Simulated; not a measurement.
**Relaxing Al$_{25}$Ga**

These are results of DFT PBE, scalar-relativistic, plane waves, PAW, not measurements. Settings: 420 eV cutoff, 3×3×3 k-mesh, Gaussian smearing of 0.10 eV, no spin polarisation.

What was changed: Ga on a Al site beside a Al vacancy, charge +0, atoms relaxed.

In a supercell of 26 atoms the defect feels its periodic images, and the cell reads as a metal on the mesh, so a level in the gap can't be told from a carrier in the bands.

Spin polarisation was left out.

Command:

```bash
dft run input.yaml --threads 4 --pin off --max-ram 10240MiB --backend cpu --events-out ev --progress --plain --runs-dir out
```

Input:

```yaml
crystal:
  lattice:
    - [6.0624313821, 0.0, -6.0624313821]
    - [0.0, 6.0624313821, -6.0624313821]
    - [6.0624313821, 6.0624313821, 0.0]
  atoms:
    - { symbol: Ga, position: [0.6666666667, 0.6666666667, 0.0] }
    - { symbol: Al, position: [0.6666666667, 0.6666666667, 0.3333333333] }
    - { symbol: Al, position: [0.6666666667, 0.6666666667, 0.6666666667] }
    - { symbol: Al, position: [0.6666666667, 0.3333333333, 1.0] }
    - { symbol: Al, position: [0.6666666667, 0.3333333333, 0.6666666667] }
    - { symbol: Al, position: [0.6666666667, 0.0, 0.0] }
    - { symbol: Al, position: [0.6666666667, 0.0, 0.3333333333] }
    - { symbol: Al, position: [0.6666666667, 0.0, 0.6666666667] }
    - { symbol: Al, position: [0.3333333333, 0.6666666667, 1.0] }
    - { symbol: Al, position: [0.3333333333, 0.6666666667, 0.3333333333] }
    - { symbol: Al, position: [0.3333333333, 0.6666666667, 0.6666666667] }
    - { symbol: Al, position: [0.3333333333, 0.3333333333, 0.0] }
    - { symbol: Al, position: [0.3333333333, 0.3333333333, 0.3333333333] }
    - { symbol: Al, position: [0.3333333333, 0.3333333333, 0.6666666667] }
    - { symbol: Al, position: [0.3333333333, 0.0, 0.0] }
    - { symbol: Al, position: [0.3333333333, 0.0, 0.3333333333] }
    - { symbol: Al, position: [0.3333333333, 0.0, 0.6666666667] }
    - { symbol: Al, position: [0.0, 0.6666666667, 0.0] }
    - { symbol: Al, position: [0.0, 0.6666666667, 0.3333333333] }
    - { symbol: Al, position: [0.0, 0.6666666667, 0.6666666667] }
    - { symbol: Al, position: [0.0, 0.3333333333, 0.0] }
    - { symbol: Al, position: [0.0, 0.3333333333, 0.3333333333] }
    - { symbol: Al, position: [0.0, 0.3333333333, 0.6666666667] }
    - { symbol: Al, position: [0.0, 0.0, 0.0] }
    - { symbol: Al, position: [0.0, 0.0, 0.3333333333] }
    - { symbol: Al, position: [0.0, 0.0, 0.6666666667] }
basis:
  ecutwfc: 420
  xc_grid: 2
kpoints:
  mp_grid: { grid: [3, 3, 3], shift: [0.0, 0.0, 0.0] }
hamiltonian:
  xc: pbe
scf:
  occupations: { method: gaussian, width: 0.1 }
output:
  forces: true
  stress: false
  eigenvalues: true
relax:
  adjacent_minimum: "off"
  f_tol: 0.02
  max_steps: 60
```

F is the free energy.

Steps:

| step | F − F(1) (eV) | largest force component (eV/Å) |
| --- | --- | --- |
| 1 | 0.0000 | 0.237 |
| 2 | -0.0893 | 0.079 |
| 3 | -0.0973 | 0.027 |
| 4 | -0.0982 | 0.010 |

Relaxed structure:

```
CELL_PARAMETERS angstrom
6.06243 0.00000 -6.06243
0.00000 6.06243 -6.06243
6.06243 6.06243 0.00000
ATOMIC_POSITIONS crystal
Ga 0.66667 0.65314 0.01352
Al 0.66669 0.66375 0.33528
Al 0.66267 0.66835 0.66792
Al 0.66664 0.33139 0.00292
Al 0.66694 0.33408 0.66026
Al 0.67066 0.99875 0.99832
Al 0.66639 0.00641 0.33259
Al 0.66667 0.00493 0.66174
Al 0.33095 0.66741 0.99926
Al 0.33428 0.66375 0.33528
Al 0.33255 0.66757 0.66733
Al 0.33264 0.33664 0.99807
Al 0.33756 0.33398 0.33268
Al 0.33873 0.33408 0.66026
Al 0.33227 0.99875 0.99832
Al 0.33179 0.99964 0.33678
Al 0.33238 0.99935 0.66732
Al 0.00238 0.66741 0.99926
Al 0.00069 0.66860 0.33002
Al 0.00107 0.66835 0.66792
Al 0.99905 0.33139 0.00292
Al 0.99578 0.33398 0.33268
Al 0.00154 0.32989 0.66703
Al 0.00078 0.99934 0.99910
Al 0.99461 0.00641 0.33259
Al 0.00095 0.99935 0.66732
```

The run converged. The run took 24 s on 4 threads of AMD EPYC 7R43 64-Core Processor (Zen 3), on a shared host, peak memory 1.1 GiB.